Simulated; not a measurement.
All cells below were computed with r2SCAN (plane-wave PAW, no spin polarisation, atoms fixed as given).

**Question.** Which of them gave these results: no gap, pressure 7.1 GPa, largest force 0.00 eV/Å, largest positive Bader charge +1.46 e?
A.
SnO (500 eV, 9×9×7 mesh on the cell that ran, as a rule the primitive one, fermi-dirac 0.1 eV)
```cif
data_structure
_symmetry_space_group_name_H-M 'P4/nmm:1'
_symmetry_Int_Tables_number 129
_cell_length_a 3.8763
_cell_length_b 3.8763
_cell_length_c 4.9282
_cell_angle_alpha 90.000
_cell_angle_beta 90.000
_cell_angle_gamma 90.000
_cell_volume 74.05
loop_
_atom_site_label
_atom_site_type_symbol
_atom_site_symmetry_multiplicity
_atom_site_Wyckoff_symbol
_atom_site_fract_x
_atom_site_fract_y
_atom_site_fract_z
_atom_site_occupancy
Sn1 Sn 2 c 0.50000 0.00000 0.23770 1
O1 O 2 a 0.00000 0.00000 0.00000 1
```
B.
SrPt5 (500 eV, 7×7×8 mesh on the cell that ran, as a rule the primitive one, fermi-dirac 0.1 eV)
```
Pt Sr
1.0
     5.36301    0.00000    0.00000
    -2.68150    4.64450    0.00000
     0.00000    0.00000    4.33651
Pt Sr
5 1
Direct
  0.50000 0.00000 0.50000
  0.50000 0.50000 0.50000
  0.00000 0.50000 0.50000
  0.33330 0.66670 0.00000
  0.66660 0.33330 0.00000
  0.00000 0.00000 0.00000
```
C.
BaTiO3 (500 eV, 5×5×6 mesh on the cell that ran, as a rule the primitive one, fermi-dirac 0.1 eV)
```
Ba Ti O
1.0
     4.05052    4.03964    0.00000
     4.02880   -4.03964    0.00000
     0.01086    0.01083    4.03963
Ba Ti O
2 2 6
Direct
  0.00000 0.00000 0.00000
  0.50000 0.50000 0.00000
  0.48640 0.00000 0.48640
  0.98640 0.50000 0.48640
  0.00930 0.50000 0.01810
  0.50930 0.00000 0.01810
  0.26370 0.75440 0.50930
  0.76370 0.25440 0.50930
  0.26370 0.24560 0.50930
  0.76370 0.74560 0.50930
```

**Answer.** B. The others gave BaTiO3: gap 2.67 eV, -2.9 GPa; SnO: gap 0.54 eV, -4.8 GPa.

Origins: SrPt5, a database entry at a rescaled volume; BaTiO3, a database entry at a rescaled volume; SnO, a database entry at a rescaled volume. Caveats for one or more cells: no spin-orbit coupling, which can shift this gap by tenths of an eV.

Cost: 3 timed runs behind this (inputs of 4 to 10 atoms) needed 27 s to 2 min of wall time each, on one thread (processor not recorded). The program was a development build.
